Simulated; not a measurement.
# NbTe2 (P-3m1): notebook

The runs below take NbTe2 through relaxation of cell and atoms, with r2SCAN+D4, r2SCAN+rVV10.

All numbers are computed with an electronic-structure code; they aren't measurements. Logs are shortened: lines on timing, memory, paths and dates and some standing lists are left out, and cuts for length are marked.

## 1. Starting point

It takes space group P-3m1 (No. 164, trigonal). Conventional cell: a = 3.720 Å, b = 3.720 Å, c = 7.148 Å, α = 90.00°, β = 90.00°, γ = 120.00°. Around Te (site symmetry 3m) lie 3 Nb at 2.81 Å. Around Nb (site symmetry -3m) lie 6 Te at 2.81 Å.

Measurements of this composition are mostly on another form, of space group No. 12.

## 2. Relaxation of cell and atoms, r2SCAN+D4

input.yaml reads:

```yaml
crystal:
  lattice:
    - [3.7204640793, 0.0, 0.0]
    - [-1.8602320396, 3.2220164065, 0.0]
    - [0.0, 0.0, 7.1482664684]
  atoms:
    - { symbol: Te, position: [0.3333333333, 0.6666666667, 0.25436777] }
    - { symbol: Te, position: [0.6666666667, 0.3333333333, 0.74563223] }
    - { symbol: Nb, position: [0.0, 0.0, 0.0] }
hamiltonian:
  xc: r2scan
  pseudopotentials: { kind: paw }
  dispersion: d4
kpoints:
  mp_grid: { grid: [8, 8, 4] }
scf:
  occupations: { method: fermi_dirac, width: 0.05 }
output:
  forces: true
  stress: true
  eigenvalues: true
relax:
  f_tol: 0.01
  max_steps: 40
  cell: { stress_tol: 0.05 }
```

Potentials or basis: built-in PAW.

Started as:

```
dft run input.yaml --threads 2 --pin off --max-ram 5632MiB --backend cpu --events-out ev --progress --plain --runs-dir out
```

Log:

```text
Warning: RAYON_NUM_THREADS=2 ignored (pool sized by the plan → 2); use --threads N
Engine: dft, aarch64-unknown-linux-gnu
Pseudopotentials: kind: paw
Pseudopotential: Te, paw, valence charge 16, recommended cutoff 500 eV (meta_gga), Te.paw
Pseudopotential: Nb, paw, valence charge 13, recommended cutoff 500 eV (meta_gga), Nb.paw
Functional definition: r2SCAN
  parameter k0 = 0.174
  parameter k1 = 0.065
  parameter a1 = 4.9479
  exchange = r2scan_x(k0 = k0, k1 = k1, a1 = a1)
  correlation = r2scan_c
Crystal: 3 atoms, lattice volume = 85.689 Å³
Basis set: ecut = 500 eV, 2187 PW (Γ), exchange–correlation on 120×120×216 points (64 copies of the dense FFT grid, shifted against one another)
Bands: 27, of which v1, the nominal top of the filled ones, is band 23 counted from 1 (22 counted from 0)
Symmetry: 12 space group operations
Space group: P-3m1 (ITA 164), of the structure as read, at distance tolerance 4.4e-5 Å
k-points: 35 of 256
Non-local potential: Te, projectors of the file, l = 0: 2, l = 1: 2, l = 2: 2, l = 3: 2
Non-local potential: Nb, projectors of the file, l = 0: 3, l = 1: 2, l = 2: 2, l = 3: 1
PAW form: soft (Blöchl's): semilocal exchange-correlation on the pseudo side does not see the compensation charge
PAW frozen core: Te, regenerated for the run's functional (the file was generated under x = pbe(κ = 0.804, μ = 0.2195149727645171), c = pbe(β = 0.06672455060314922))
PAW frozen core: Nb, regenerated for the run's functional (the file was generated under x = pbe(κ = 0.804, μ = 0.2195149727645171), c = pbe(β = 0.06672455060314922))
PAW one-centre angular grid: Te, 590 points (default); XC on 160 Gauss nodes
PAW one-centre angular grid: Nb, 590 points (default); XC on 160 Gauss nodes
Initial density: superposition of atomic densities (neutral atoms: chi_scale 0, normalization atom), corrected by the library's trained network
Initial wavefunctions: pseudopotential atomic-orbital guess
Functional: x = r2scan, c = r2scan; τ floored in thin density (d = 2e-4 eV/Å³)
SCF iter   1: F=—  HF=-18555.239500 eV  |F-HF|=—  |Δ(HF+E_count)|=         —  Δρ=8.06e-3  dr2=1.64e-1  dr2_τ=1.79e-2  ethr=1.77e-3  ⟨swp⟩=6.3  Hψ=4131  notcnv=0
preconditioner: auto → LDOS  [metal: Δε(μ)=0.022 eV  Ē_g=7.102 eV  σ=0.050 eV  W_gap=0.11  n_scr=22 (ndim 8)  ℏωp=16.5 eV  f_vac=0.032  D(μ)=2.82/eV (n_scr^D=22)  β→1.0]
SCF iter   2: F=—  HF=-18555.240418 eV  |F-HF|=—  |Δ(HF+E_count)|=   9.18e-4  Δρ=3.11e-3  dr2=7.29e-3  dr2_τ=5.83e-3  ethr=3.64e-4  ⟨swp⟩=2.8  Hψ=1629  notcnv=0
SCF iter   3: F=—  HF=-18555.242163 eV  |F-HF|=—  |Δ(HF+E_count)|=   1.75e-3  Δρ=8.44e-4  dr2=1.16e-3  dr2_τ=2.27e-5  ethr=1.62e-5  ⟨swp⟩=2.0  Hψ=1823  notcnv=0
SCF iter   4: F=—  HF=-18555.242286 eV  |F-HF|=—  |Δ(HF+E_count)|=   1.23e-4  Δρ=2.84e-4  dr2=1.63e-4  dr2_τ=2.25e-6  ethr=2.57e-6  ⟨swp⟩=2.3  Hψ=1335  notcnv=0
SCF iter   5: F=—  HF=-18555.242272 eV  |F-HF|=—  |Δ(HF+E_count)|=   1.38e-5  Δρ=5.88e-5  dr2=3.02e-6  dr2_τ=1.60e-7  ethr=3.61e-7  ⟨swp⟩=2.0  Hψ=1549  notcnv=0
SCF iter   6: F=—  HF=-18555.242272 eV  |F-HF|=—  |Δ(HF+E_count)|=   7.07e-7  Δρ=1.62e-5  dr2=1.67e-7  dr2_τ=1.63e-8  ethr=6.71e-9  ⟨swp⟩=2.0  Hψ=1705  notcnv=0
SCF iter   7: F=-18555.242272 eV  HF=-18555.242272 eV  |F-HF|=2.88e-9  |Δ(HF+E_count)|=   2.35e-7  Δρ=5.19e-6  dr2=2.84e-8  dr2_τ=5.20e-10  ethr=2.22e-10  ⟨swp⟩=6.5  Hψ=3784  notcnv=0
SCF 1 converged in 7 iterations: F = -18555.242272 eV  dr2 = 2.84e-8
relax step   1: F+E_penalty+E_count = -18555.24227202 eV  Δ(F+E_penalty+E_count) = +0.000e0 eV  max|allowed force component| = 7.918e-2 eV/Å  Δτ_max = 0.0000 Å  P = -1.374 GPa  Ω = 85.689 Å³  (7 SCF iters, dr2 threshold 1.00e-7 eV, accepted)
Crystal: 3 atoms, lattice volume = 80.209 Å³
Basis set: ecut = 500 eV, 2077 PW (Γ), exchange–correlation on 120×120×216 points (64 copies of the dense FFT grid, shifted against one another)
Initial density: handed on by an earlier stage of this run
Initial wavefunctions: those handed on with the density
iter 1 solved again at ethr=4.38e-4 eV; its pass at ethr=3.10e-3 eV (dr2=1.97e-1 eV) is discarded
SCF iter   1: F=—  HF=-18555.157482 eV  |F-HF|=—  |Δ(HF+E_count)|=         —  Δρ=6.60e-3  dr2=2.00e-1  dr2_τ=1.38e-1  ethr=4.38e-4  ⟨swp⟩=1.1  Hψ=4954  notcnv=0
preconditioner: auto → LDOS  [metal: Δε(μ)=0.056 eV  Ē_g=7.178 eV  σ=0.050 eV  W_gap=0.27  n_scr=22 (ndim 8)  ℏωp=17.1 eV  f_vac=0.015  D(μ)=2.03/eV (n_scr^D=10)  β→1.0]
SCF iter   2: F=—  HF=-18555.262280 eV  |F-HF|=—  |Δ(HF+E_count)|=   1.05e-1  Δρ=5.84e-3  dr2=1.39e-1  dr2_τ=6.88e-3  ethr=4.38e-4  ⟨swp⟩=4.0  Hψ=2143  notcnv=0
SCF iter   3: F=—  HF=-18555.244430 eV  |F-HF|=—  |Δ(HF+E_count)|=   1.79e-2  Δρ=1.05e-3  dr2=1.39e-3  dr2_τ=9.49e-5  ethr=3.09e-4  ⟨swp⟩=2.7  Hψ=1401  notcnv=0
SCF iter   4: F=—  HF=-18555.244479 eV  |F-HF|=—  |Δ(HF+E_count)|=   4.93e-5  Δρ=4.42e-4  dr2=3.36e-4  dr2_τ=5.08e-6  ethr=3.08e-6  ⟨swp⟩=3.0  Hψ=1911  notcnv=0
SCF iter   5: F=—  HF=-18555.244479 eV  |F-HF|=—  |Δ(HF+E_count)|=   2.20e-7  Δρ=8.08e-5  dr2=6.86e-6  dr2_τ=2.41e-7  ethr=7.47e-7  ⟨swp⟩=3.0  Hψ=1747  notcnv=0
SCF iter   6: F=—  HF=-18555.244476 eV  |F-HF|=—  |Δ(HF+E_count)|=   3.77e-6  Δρ=2.35e-5  dr2=4.29e-7  dr2_τ=8.56e-9  ethr=1.52e-8  ⟨swp⟩=2.5  Hψ=1549  notcnv=0
[... 32 lines left out ...]
SCF iter   4: F=—  HF=-18555.256354 eV  |F-HF|=—  |Δ(HF+E_count)|=   9.90e-7  Δρ=2.83e-5  dr2=1.10e-6  dr2_τ=5.87e-8  ethr=8.91e-9  ⟨swp⟩=3.0  Hψ=1805  notcnv=0
SCF iter   5: F=-18555.256354 eV  HF=-18555.256354 eV  |F-HF|=6.62e-9  |Δ(HF+E_count)|=   1.77e-7  Δρ=4.64e-6  dr2=9.88e-9  dr2_τ=5.80e-10  ethr=1.09e-10  ⟨swp⟩=4.9  Hψ=4516  notcnv=0
SCF 5 converged in 5 iterations: F = -18555.256354 eV  dr2 = 9.88e-9
relax step   5: F+E_penalty+E_count = -18555.25635391 eV  Δ(F+E_penalty+E_count) = -6.338e-5 eV  max|allowed force component| = 1.878e-2 eV/Å  Δτ_max = 0.0016 Å  P = +0.063 GPa  Ω = 82.036 Å³  energy of the carried Pulay correction = +7.256e-4 eV  (5 SCF iters, dr2 threshold 4.93e-8 eV, accepted)
Crystal: 3 atoms, lattice volume = 82.042 Å³
iter 1 solved again at ethr=6.42e-9 eV; its pass at ethr=3.10e-3 eV (dr2=2.89e-6 eV) is discarded
SCF iter   1: F=—  HF=-18555.256368 eV  |F-HF|=—  |Δ(HF+E_count)|=         —  Δρ=5.76e-5  dr2=3.17e-6  dr2_τ=2.60e-5  ethr=6.42e-9  ⟨swp⟩=3.0  Hψ=4989  notcnv=0
preconditioner: auto → LDOS  [metal: Δε(μ)=0.045 eV  Ē_g=7.110 eV  σ=0.050 eV  W_gap=0.22  n_scr=22 (ndim 8)  ℏωp=16.9 eV  f_vac=0.020  D(μ)=2.31/eV (n_scr^D=22)  β→1.0]
SCF iter   2: F=—  HF=-18555.256384 eV  |F-HF|=—  |Δ(HF+E_count)|=   1.68e-5  Δρ=3.67e-5  dr2=2.42e-6  dr2_τ=7.34e-8  ethr=6.42e-9  ⟨swp⟩=2.5  Hψ=1733  notcnv=0
SCF iter   3: F=—  HF=-18555.256384 eV  |F-HF|=—  |Δ(HF+E_count)|=   4.25e-7  Δρ=1.13e-5  dr2=8.26e-8  dr2_τ=7.43e-9  ethr=5.37e-9  ⟨swp⟩=2.0  Hψ=1553  notcnv=0
SCF iter   4: F=-18555.256384 eV  HF=-18555.256384 eV  |F-HF|=3.08e-9  |Δ(HF+E_count)|=   3.29e-8  Δρ=4.00e-6  dr2=9.49e-9  dr2_τ=8.12e-10  ethr=8.47e-11  ⟨swp⟩=6.0  Hψ=3804  notcnv=0
SCF 6 converged in 4 iterations: F = -18555.256384 eV  dr2 = 9.49e-9
relax step   6: F+E_penalty+E_count = -18555.25638403 eV  Δ(F+E_penalty+E_count) = -3.012e-5 eV  max|allowed force component| = 2.291e-4 eV/Å  Δτ_max = 0.0012 Å  P = -0.001 GPa  Ω = 82.042 Å³  energy of the carried Pulay correction = +7.244e-4 eV  (4 SCF iters, dr2 threshold 3.81e-8 eV, accepted)
Basis set: ecut = 500 eV, 2077 PW (Γ), exchange–correlation on 108×108×216 points (64 copies of the dense FFT grid, shifted against one another)
Initial wavefunctions: pseudopotential atomic-orbital guess (no wavefunctions were taken with the density)
iter 1 solved again at ethr=1.64e-7 eV; its pass at ethr=3.10e-3 eV (dr2=7.37e-5 eV) is discarded
SCF iter   1: F=—  HF=-18555.255713 eV  |F-HF|=—  |Δ(HF+E_count)|=         —  Δρ=6.87e-5  dr2=4.30e-7  dr2_τ=4.90e-6  ethr=1.64e-7  ⟨swp⟩=3.9  Hψ=6859  notcnv=0
preconditioner: auto → LDOS  [metal: Δε(μ)=0.045 eV  Ē_g=7.110 eV  σ=0.050 eV  W_gap=0.22  n_scr=22 (ndim 8)  ℏωp=16.9 eV  f_vac=0.021  D(μ)=2.32/eV (n_scr^D=22)  β→1.0]
SCF iter   2: F=—  HF=-18555.255714 eV  |F-HF|=—  |Δ(HF+E_count)|=   6.42e-7  Δρ=5.97e-6  dr2=4.59e-8  dr2_τ=3.46e-9  ethr=9.56e-10  ⟨swp⟩=2.1  Hψ=1739  notcnv=0
SCF iter   3: F=—  HF=-18555.255714 eV  |F-HF|=—  |Δ(HF+E_count)|=   7.06e-9  Δρ=2.46e-6  dr2=8.10e-9  dr2_τ=3.58e-10  ethr=1.02e-10  ⟨swp⟩=2.0  Hψ=1702  notcnv=0
SCF iter   4: F=—  HF=-18555.255714 eV  |F-HF|=—  |Δ(HF+E_count)|=   2.04e-9  Δρ=5.30e-7  dr2=1.72e-10  dr2_τ=1.85e-11  ethr=1.80e-11  ⟨swp⟩=2.0  Hψ=1696  notcnv=0
SCF iter   5: F=-18555.255714 eV  HF=-18555.255714 eV  |F-HF|=0.00e0  |Δ(HF+E_count)|=  4.37e-11  Δρ=1.45e-7  dr2=1.84e-11  dr2_τ=8.98e-13  ethr=1.00e-12  ⟨swp⟩=7.9  Hψ=5105  notcnv=0
SCF 7 converged in 5 iterations: F = -18555.255714 eV  dr2 = 1.84e-11
relax step   7: F+E_penalty+E_count = -18555.25571386 eV  Δ(F+E_penalty+E_count) = +6.702e-4 eV  max|allowed force component| = 2.989e-4 eV/Å  Δτ_max = 0.0000 Å  P = -0.005 GPa  Ω = 82.042 Å³  stress off target by 7.51e-3 GPa  SCF on the basis re-selected at this cell (its energy is not comparable with the rows above)  (5 SCF iters)
basis re-selected at this cell: Δ(F+E_penalty+E_count) = +6.702e-4 eV, ΔP = -0.005 GPa vs the last step (what re-selecting the basis moved, of the pressure what is left beyond the Pulay correction that the steps carried, after the strain that the cell walked since its last selection, with what the two solves' SCF thresholds leave and, on support functions, any second-order correction that the steps lacked; it is no measure of the basis error at this ecutwfc). The dense FFT grid was sized anew with the basis: this SCF ran on 27×27×54 points, the steps before it on 30×30×54, so part of this shift can come from that change (see relax.cell in the input reference). This SCF's stress stands 7.51e-3 GPa from its target on what of the cell is left free (relax.cell.stress_tol is 5.00e-2 GPa) and its largest allowed force component is 2.99e-4 eV/Å (relax.f_tol is 1.00e-2 eV/Å): within both
SCF converged after 5 iterations
Free energy (F): -18555.255714 eV
Harris-Foulkes:  -18555.255714 eV  (|F-HF|=0.00e0)
Internal energy: -18555.236995 eV  (E = F + TS)
E sigma→0 (E₀):  -18555.246354 eV
Entropy (-TS):   -0.018719 eV (-6.240 meV/atom)
Fermi energy:    11.375975 eV
--- Per-component energies (eV) ---
  E_band       = -639.173596
  E_kinetic    = 753.206775
  E_local      = -3470.525461  (includes V_loc(G=0)·N_el)
  E_nonlocal   = -500.694869
  E_hartree    = 1950.769296
  E_xc         = -399.802196
  E_vxc        = -459.101335  (∫ρ·V_xc dr)
  E_paw        = -12463.682987  (= ΣΔE_a)
  E_vpaw       = -891.750511  (= ΣTr[D̂ρ^β])
  E_aug_tail   = -0.000067  (compensation charges beyond the density's cutoff)
  E_vtau       = 28.153304  (kinetic-family band-sum trace: ∫τ·v_τ [+ j·A + Jᵃ·Aᵃ] dr)
  E_ewald      = -4424.432422
  E_disp       = -0.452344  (pairwise vdW)
  E_core_change = 0.377280  (= ΣΔE_core)
  E_smearing   = -0.018719  (= −TS)
  E_closure    = -0.000000  (closes the sum)
  Σ components = -18555.255714   (vs F -18555.255714, Δ=0.00e0)
--- Forces (eV/Å), atoms counted from 1 ---
  atom   1  Te    -0.00000000    -0.00000000    -0.00029892
  atom   2  Te     0.00000000     0.00000000     0.00029892
  atom   3  Nb     0.00000000     0.00000000     0.00000000
  max |Σ_I F_I| component: 5.42e-20 eV/Å
--- Stress (GPa, compression-positive) ---
       -0.003977       0.000000      -0.000000
        0.000000      -0.003977      -0.000000
       -0.000000      -0.000000      -0.007514
  P = ⅓ Tr σ = -0.0052 GPa (-0.052 kbar)
--- Band table (eV; the first three rows and the last of 35) ---
  k-point 0: bands = ["-46.0221", "-26.3792", "-26.3792", "-26.3758", "-26.3758", "-26.3378", "-26.3378", "-26.3372", "-26.3372", "-26.3190", "-26.3164", "-21.3427", "-21.3427", "-21.3389", "-1.9206", "-0.5597", "5.4528", "8.9206", "8.9206", "10.7436", "10.8761", "11.3255", "11.3255", "12.2701", "12.2701", "14.9228", "14.9228"]
  k-point 1: bands = ["-46.0221", "-26.3796", "-26.3796", "-26.3755", "-26.3755", "-26.3380", "-26.3380", "-26.3369", "-26.3369", "-26.3186", "-26.3168", "-21.3427", "-21.3427", "-21.3389", "-1.7848", "-0.7912", "5.9757", "8.9390", "8.9390", "9.2937", "11.3215", "11.3215", "11.6844", "12.1569", "12.1569", "15.1150", "15.1150"]
  k-point 2: bands = ["-46.0221", "-26.3799", "-26.3799", "-26.3752", "-26.3752", "-26.3381", "-26.3381", "-26.3368", "-26.3368", "-26.3177", "-26.3176", "-21.3427", "-21.3427", "-21.3389", "-1.5461", "-1.1190", "6.8924", "8.0322", "8.9579", "8.9579", "11.3177", "11.3177", "11.9212", "12.0527", "12.0527", "15.3061", "15.3061"]
  k-point 34: bands = ["-46.0120", "-26.3783", "-26.3706", "-26.3683", "-26.3673", "-26.3431", "-26.3423", "-26.3401", "-26.3370", "-26.3104", "-26.3101", "-21.4559", "-21.4171", "-21.2886", "0.1264", "0.3204", "6.3180", "6.7253", "7.5280", "7.8820", "8.4040", "8.8636", "11.7242", "12.4342", "12.8363", "14.4561", "15.5520"]
--- Relaxed structure (6 steps of the walk, 6 accepted, 1 SCFs on fresh bases) ---
  F+E_penalty+E_count = -18555.25571386 eV   max|allowed force component| = 2.989e-4 eV/Å   (the final SCF, on the basis selected at the relaxed cell)
  cell:  # Å, volume = 82.0424 Å³
    - [3.6968959855574957, -2.8684716409016682e-11, -5.2009065147885755e-33]
    - [-1.8484479927539061, 3.2016058386558424, -1.1287241333560501e-32]
    - [-9.992695764198527e-33, -3.081081193961213e-32, 6.931596557120765]
  atoms:
    - { symbol: Te, position: [0.33333333333333337, 0.6666666666666666, 0.26162111253292947] }
    - { symbol: Te, position: [0.6666666666666667, 0.33333333333333337, 0.7383788874670707] }
    - { symbol: Nb, position: [2.0171269429012312e-35, -5.97740576514487e-35, -3.2944368572595385e-83] }
```

Wall time 42 s (2 threads of Arm Neoverse V1, shared host); peak memory 0.58 GiB.

What came out:

| Quantity | Value |
| --- | --- |
| Free energy | -18555.2557 eV |
| Relaxed volume | 27.35 Å³/atom |
| Relaxed cell | a = 3.697 Å, b = 3.697 Å, c = 6.932 Å, α = 90.00°, β = 90.00°, γ = 120.00° |
| Space group after relaxing (to 0.05 Å) | P-3m1 (No. 164) |
| Energy gained by relaxing | 4.5 meV/atom |
| Ionic steps | 7 |
| Pressure after relaxing | 0.0 GPa |
| Band gap on the k mesh | none (metal or under the smearing width) |

The path:
| step | energy change (eV) | largest force (eV/Å) | volume (Å³) |
| --- | --- | --- | --- |
| 1 | 0.0000 | 0.0792 | 85.69 |
| 2 | -0.0022 | 0.0161 | 80.21 |
| 3 | -0.0136 | 0.0133 | 82.50 |
| 4 | -0.0140 | 0.0096 | 82.20 |
| 5 | -0.0141 | 0.0188 | 82.04 |
| 6 | -0.0141 | 0.0002 | 82.04 |
| 7 | -0.0134 | 0.0003 | 82.04 |

Final structure:
```
Te Nb
1.0
     3.69690    0.00000    0.00000
    -1.84845    3.20161    0.00000
     0.00000    0.00000    6.93160
Te Nb
2 1
Direct
  0.33333 0.66667 0.26162
  0.66667 0.33333 0.73838
  0.00000 0.00000 0.00000
```

Levels at points of the mesh, in eV from the Fermi level:
```csv
k point,band 19,band 20,band 21,band 22,band 23,band 24,band 25,band 26,band 27
"(0.00, 0.00, 0.00)",-2.46,-0.63,-0.50,-0.05,-0.05,0.89,0.89,3.55,3.55
"(0.00, 0.00, -0.50)",-2.42,-2.42,-0.06,-0.06,0.55,0.68,0.68,3.93,3.93
"(0.00, -0.50, 0.00)",-3.46,-2.97,-2.71,-1.17,-0.81,1.45,1.95,3.02,3.91
"(0.00, -0.50, -0.50)",-3.63,-2.87,-1.64,-1.23,-0.77,1.45,2.04,3.18,3.90
```

Caveat: the plane-wave basis is chosen anew once the cell has moved, so the energies of steps on either side of that aren't comparable; the PAW data sets come from PBE, with cores solved anew for the run's functional, which leaves a small shift of forces and pressure.

(Continued in part 2 of 2.)
